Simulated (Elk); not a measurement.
TiTa: changing the volume of the cell

```
Ta Ti
1.0
     1.63288   -2.29749    0.00000
     1.63288    2.29749    0.00000
     0.00000    0.00000    4.68413
Ta Ti
1 1
Direct
  0.00000 0.00000 0.00000
  0.50000 0.50000 0.50000
```

The cell comes from a database or a generator and needn't be the stable form of this composition.

Kept alike: task band structure; functional PBEsol; k mesh 10 × 10 × 6; occupations fermi-dirac, width 0.05 eV; no spin polarisation. Program: Elk, all-electron APW+lo. The mesh is that of the run's cell of 2 atoms. No spin-orbit coupling.

| volume of cell, f (times the cell shown) | free energy over the lowest row (meV/atom) |
| --- | --- |
| 0.85 | 152.98 |
| 0.9 | 45.12 |
| 0.95 | 0.00 |
| 1 | 2.69 |
| 1.05 | 45.51 |
| 1.1 | 118.49 |

The cell shown is the unstrained one; x, y and z are its Cartesian axes; atoms keep their fractions. For a metal such a mesh leaves the last digits unconverged.

Question: What does the volume of the cell change here?

Answer: The free energy is lowest at 0.95, and 152.98 meV an atom higher at 0.85.

The minimum lies between 0.95 and 1, so this functional favours a cell slightly denser than the one shown. The small difference between those two rows reflects a shallow basin, not two distinct states. Away from it the energy rises on both sides, more steeply under compression than under expansion, as expected of an anharmonic binding curve.

In a metal built from a group 4 and a group 5 element, cohesion comes largely from a partly filled d band whose occupied states are mainly bonding. Expansion weakens the d–d overlap and narrows the band, which costs bonding energy. Compression widens the band further, but the kinetic energy of the electrons and the repulsion between overlapping cores grow faster and outweigh the gain. The preference for a smaller volume probably means that the starting cell came from a functional giving longer bonds, since PBEsol usually contracts metals relative to PBE.

Because the axial ratios stay fixed, the curve locates the best volume for this cell shape only, not the fully relaxed lattice.

Time and hardware: 6 timed runs behind this (PBEsol band structure; inputs of 2 atoms) took 89 to 96 s of wall time each (median 91 s), on 2 threads of AMD EPYC 7R43 (Zen 3). Launch command: `OMP_NUM_THREADS=2 elk`. The hosts were shared with other jobs, which can slow a run.
